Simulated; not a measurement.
# EuAl₂Si₂

**What was measured.** A measured cell of trigonal EuAl2Si2 (space group P-3m1) at 293 K, from the Crystallography Open Database (2000), has a, c = 4.181, 7.259 Å and 21.98 Å³/atom.

Method: r²SCAN, scalar-relativistic; collinear spin; PAW, 500 eV, 8×8×4 k-mesh, Gaussian smearing of 0.05 eV. The datasets are the program's generated set soft_2.

```cif
data_structure
_symmetry_space_group_name_H-M 'P 1'
_symmetry_Int_Tables_number 1
_cell_length_a 4.1784
_cell_length_b 4.1784
_cell_length_c 7.0897
_cell_angle_alpha 90.000
_cell_angle_beta 90.000
_cell_angle_gamma 120.000
_cell_volume 107.20
loop_
_atom_site_label
_atom_site_type_symbol
_atom_site_fract_x
_atom_site_fract_y
_atom_site_fract_z
_atom_site_occupancy
Eu1 Eu 0.00000 0.00000 0.00000 1
Al1 Al 0.33333 0.66667 0.63073 1
Al2 Al 0.66667 0.33333 0.36927 1
Si1 Si 0.33333 0.66667 0.26839 1
Si2 Si 0.66667 0.33333 0.73161 1
```

The chain of runs began from a measured cell (COD), expanded in volume.

Magnetic state: ferromagnetic, site spin moments Eu 6.75 μB.

The cell above was scaled in volume, and shape and atoms were relaxed at each volume within its symmetry. Energies are counted from the cell above.

Cell and atoms are those of this level's equilibrium.

| V (Å³/atom) | ΔE (meV/atom) | P from the stress (GPa) |
| --- | --- | --- |
| 20.582 | 7.17 | 2.83 |
| 21.011 | 1.66 | 1.32 |
| 21.440 | 0.00 | -0.04 |
| 21.868 | 1.83 | -1.28 |
| 22.297 | 6.80 | -2.38 |
| 22.940 | 19.31 | -3.82 |

**Question.** Do the energies and the pressures agree? Compare −ΔE/ΔV between neighbouring points (1 meV/Å³ = 0.1602 GPa) with the mean of their pressures.

**Answer.** 
```tsv
interval (Å³/atom)	−ΔE/ΔV (GPa)	mean P (GPa)
20.58 to 21.01	2.1	2.1
21.01 to 21.44	0.6	0.6
21.44 to 21.87	-0.7	-0.7
21.87 to 22.30	-1.9	-1.8
22.30 to 22.94	-3.1	-3.1
```
They differ by 0.02 GPa at most.

**Question.** What do the two routes give for V0, B0 and B0′?

**Answer.** A third-order Birch–Murnaghan fit of the energies: V0 = 21.42 Å³/atom, B0 = 65 GPa, B0′ = 4.6. A polynomial of P in ln V, with B = −dP/d ln V at P = 0: V0 = 21.42 Å³/atom, B0 = 65 GPa, B0′ = 4.2. B0′ isn't converged to its last digit.

B0·V0 = 65.1 GPa × 21.42 Å³ = 8.71 eV/atom sets the scale: near the minimum ΔE ≈ ½ B0 V0 x², with x = V/V0 − 1, and a pressure of 0.7 GPa squeezes the volume by about 1 %. At the ends of the curve: x = −3.9 % predicts 6.7 meV/atom and the run gives 7.2; x = +7.1 % predicts 22.0 meV/atom and the run gives 19.3. The lopsidedness is anharmonic: atoms resist being pushed together more than being pulled apart.

**Comparison.** The computed cell (4.178, 7.090 Å, 21.44 Å³/atom) differs from the database's by −2.5 % in volume, about −0.8 % in length. The axes miss by −0.1 %, −2.3 %. The static lattice lacks zero-point motion and thermal expansion, roughly 0.9 to 2.2 % in volume at 293 K by Grüneisen's rule, γ·3k_BT/(B0·V0) with γ of 1 to 2.5; that is too little for this miss.

Without a U the 4f levels of Eu lie too near the Fermi level, so their share of the states there, and what hangs on it, is overstated. Spin–orbit coupling, which matters for such heavy elements, is left out. The run wasn't fully tested for a lower electronic state. Site moments are of spin, integrated over atomic spheres. No antiparallel order was tried. The run is a metal.

Timing: 6 of the runs behind this (inputs of 5 atoms) needed 49 to 56 s of wall time each (median 52 s), on 4 threads of Arm Neoverse V1. Launch command: `dft run input.yaml --threads 4 --pin off --max-ram 7168MiB --backend cpu --events-out ev --progress --plain --runs-dir out`. The hosts were shared with other jobs. The program was a development build.
